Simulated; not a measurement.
## ScAg: relaxation of cell and atoms

All numbers below come from an electronic-structure code, DFT, LDA, all-electron LAPW, scalar-relativistic.

Command: `dft run input.yaml --threads 1 --pin off --max-ram 2048MiB --backend cpu --events-out ev --progress --plain --runs-dir out` The run took 42 s on 1 thread of Arm Neoverse V1 (shared host).

```yaml
crystal:
  lattice:
    - [3.412, 0.0, 0.0]
    - [0.0, 3.412, 0.0]
    - [0.0, 0.0, 3.412]
  atoms:
    - { symbol: Sc, position: [0.5, 0.5, 0.5] }
    - { symbol: Ag, position: [0.0, 0.0, 0.0] }
kpoints:
  mp_grid: { grid: [10, 10, 10] }
scf:
  occupations: { method: fermi_dirac, width: 0.05 }
hamiltonian:
  xc: lda
  pseudopotentials: { kind: all_electron, lapw: { basis_error: 0.001 } }
output:
  forces: true
  stress: true
relax:
  f_tol: 0.005
  max_steps: 80
  cell: {}
```

The cell comes from COD entry 1509537, which wasn't checked; take it as a given geometry.

Each frame lists the cell vectors (Å), then Cartesian positions (Å); symmetry keeps all forces zero. Free energies count from the first step, -165273.5055 eV.

The walk took 6 evaluations in all; steps that aren't listed are left out.

Step 1: E = 0.0 meV, P = -5.60 GPa

```
cell 3.4120 0.0000 0.0000 0.0000 3.4120 0.0000 0.0000 0.0000 3.4120
Sc    1.7060    1.7060    1.7060
Ag    0.0000    0.0000    0.0000
```

Step 2: E = +0.7 meV, P = 7.07 GPa, step rejected

```
cell 3.2732 0.0000 0.0000 0.0000 3.2732 0.0000 0.0000 0.0000 3.2732
Sc    1.6366    1.6366    1.6366
Ag    0.0000    0.0000    0.0000
```

Step 3: E = -44.9 meV, P = -0.66 GPa

```
cell 3.3478 0.0000 0.0000 0.0000 3.3478 0.0000 0.0000 0.0000 3.3478
Sc    1.6739    1.6739    1.6739
Ag    0.0000    0.0000    0.0000
```

**Question.** How does the relaxation end?

**Answer.** It converges, with a = 3.340 Å, b = 3.340 Å, c = 3.340 Å, α = 90.00°, β = 90.00°, γ = 90.00° (conventional cell, space group Pm-3m). The last solve (on a basis chosen afresh for the final cell, so its energy is not quite comparable) gives E = -45.4 meV, P = 0.00 GPa:
```
cell 3.3404 0.0000 0.0000 0.0000 3.3404 0.0000 0.0000 0.0000 3.3404
Sc    1.6702    1.6702    1.6702
Ag    0.0000    0.0000    0.0000
```
